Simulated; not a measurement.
# Coordination and K-39 quadrupole coupling in K2GeF6

Cell: a Materials Project structure (computed, not necessarily an observed phase).

Space group P6_3mc (No. 186); a = 5.6850, c = 9.2268 Å, γ = 120.00°.

```
site  Wyckoff  site symmetry       x       y       z
  K1       2a            3m.  0.0000  0.0000  0.0973
  K3       2b            3m.  0.6667  0.3333  0.3734
  Ge       2b            3m.  0.6667  0.3333  0.7574
  F7       6c            .m.  0.5177  0.4823  0.6419
 F13       6c            .m.  0.1802  0.8198  0.3654
```

One atom of each set is listed.

All values are calculated (DFT, PBE, plane waves and PAW, scalar-relativistic, 420 eV cutoff, Γ-centred 5×5×3 k-points, Fermi–Dirac smearing 0.02 eV), not measured.

Q(K-39) = 60.30 mb.

(1) Rank these K sites by |C_Q|, smallest first.
A. K1: 12 F at 2.78–3.04 Å
B. K3: 12 F at 2.80–2.88 Å

Results:

(1) B (0.376 MHz, η = 0.00), A (0.729 MHz, η = 0.00).

An axis of threefold or higher order runs through K3 and K1, so V_zz lies along it and η is zero. Like point charges on the first shell alone (each adding as 1/d³) would give the same order.

The largest force is 0.4 eV/Å, so the atoms aren't at the calculated equilibrium and relaxing them would move these values.

The run behind this (18 atoms in its input) took 34 s of wall time on one thread of Arm Neoverse V1. Launch command: `dft run input.yaml --threads 1 --pin off --max-ram 2560MiB --backend cpu --events-out ev --progress --plain --runs-dir out`. The host was shared with other jobs. The program was a development build.
